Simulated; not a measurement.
Input and command of a calculation (plane waves; scalar-relativistic PAW potentials unless the input names others):

```yaml
crystal:
  lattice:
    - [2.9171012907, -5.0525676462, 0.0]
    - [-5.8342025813, 0.0, 0.0]
    - [0.0, 0.0, -5.914845506]
  atoms:
    - { symbol: Ta, position: [0.504810101, 0.5106484961, 0.0161531126] }
    - { symbol: Ta, position: [0.996625019, 0.5056024409, 0.005255952] }
    - { symbol: Ta, position: [0.5008442443, 0.0032058868, 0.0006168717] }
    - { symbol: Ta, position: [0.0088398503, 0.0026983548, 0.9984255363] }
    - { symbol: Ta, position: [0.4999643218, 0.5008827059, 0.504990345] }
    - { symbol: Ta, position: [0.004346551, 0.5053153269, 0.4959679654] }
    - { symbol: Ta, position: [0.5062762588, 0.0057256313, 0.4993221206] }
    - { symbol: Ta, position: [0.0073895206, 0.0089660671, 0.5075565503] }
    - { symbol: "N", position: [0.1689567148, 0.335586256, 0.7603411738] }
    - { symbol: "N", position: [0.6668631794, 0.3279574568, 0.7573480706] }
    - { symbol: "N", position: [0.1575536697, 0.8315728265, 0.7592167658] }
    - { symbol: "N", position: [0.6625404432, 0.8296051026, 0.7527868651] }
    - { symbol: "N", position: [0.3456019328, 0.1690683002, 0.2574434992] }
    - { symbol: "N", position: [0.8266105426, 0.1610991015, 0.2540296035] }
    - { symbol: "N", position: [0.320482678, 0.6491744636, 0.2540357392] }
    - { symbol: "N", position: [0.8362921252, 0.6760784267, 0.2551938102] }
basis:
  ecutwfc: 420
kpoints:
  mp_grid: { grid: [0, 6, 6] }
hamiltonian:
  xc: pbe
scf:
  occupations: { method: fermi_dirac, width: 0.05 }
  max_iter: 50
output:
  forces: true
  eigenvalues: true
  stress: true
```

```bash
dft run input.yaml --threads 4 --pin off --max-ram 9216MiB --backend cpu --events-out ev --progress --plain --runs-dir out
```

Q: What will the program do with this input?

A: The program refuses it, because of a mesh with a zero (kpoints.mp_grid.grid: [6, 6, 6] → [0, 6, 6]). With the sound run's settings it is accepted.

Abridged log:
```
Error: invalid value for `kpoints.mp_grid.grid`: each dimension must be in 1..=255
```